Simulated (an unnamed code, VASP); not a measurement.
# GaP in VASP and in the unnamed code

```
Ga P
1.0
     0.00000    2.72525    2.72525
     2.72525    0.00000    2.72525
     2.72525    2.72525    0.00000
Ga P
1 1
Cartesian
  0.0000 0.0000 0.0000
  4.0879 4.0879 4.0879
```

Alike in both runs: task relaxation of cell and atoms; functional RPBE; dispersion D3(BJ); k mesh 8 × 8 × 8; occupations fermi-dirac, width 0.05 eV; no spin polarisation.

|  | VASP | unnamed code |
| --- | --- | --- |
| version | VASP 6.6.1 | unnamed code |
| potentials or method | VASP PAW PBE potentials, release 64 (Ga_d, P) | unnamed-code PAW |
| plane-wave cutoff (eV) | 600 | 420 |
| valence electrons in the cell | 18 | 18 |

|  | VASP | unnamed code | unnamed code less VASP |
| --- | --- | --- | --- |
| gap on the k mesh at the Fermi level, each at its own relaxed structure (eV) | 1.54 | 1.55 | +0.009 |
| relaxed volume (Å³/atom) | 18.55 | 18.59 | +0.046 |
| relaxed cell length with the largest relative difference (Å) | 3.744 | 3.747 | +0.0030 |
| energy change over the relaxation (meV/atom) | -40 | -38 | +1.9 |

Caveats: the PAW data sets were made with another functional, which shifts forces and pressure a little (VASP); the plane-wave basis is chosen anew once the cell has moved, so the energies of steps on either side of that aren't comparable (unnamed code); the PAW data sets come from PBE, with cores solved anew for the run's functional, which leaves a small shift of forces and pressure (unnamed code). A k mesh can miss the band edges.

Cost of the runs:

|  | VASP | unnamed code |
| --- | --- | --- |
| wall time | not given | 15 s |
| run on | 1 core | 2 threads |
| processor | Intel Xeon Platinum 8488C (Sapphire Rapids) | Intel Xeon at 2.5 GHz (Skylake/Cascade Lake) |
| launch command | `mpirun -np 1 vasp_std > vasp.out` | `dft run input.yaml --threads 2 --pin off --max-ram 5632MiB --backend cpu --events-out ev --progress --plain --runs-dir out` |

Each time is that of a single run on a shared host, so it is rough. The unnamed code's time covers its whole relaxation, of 5 steps. The unnamed code was a development build.
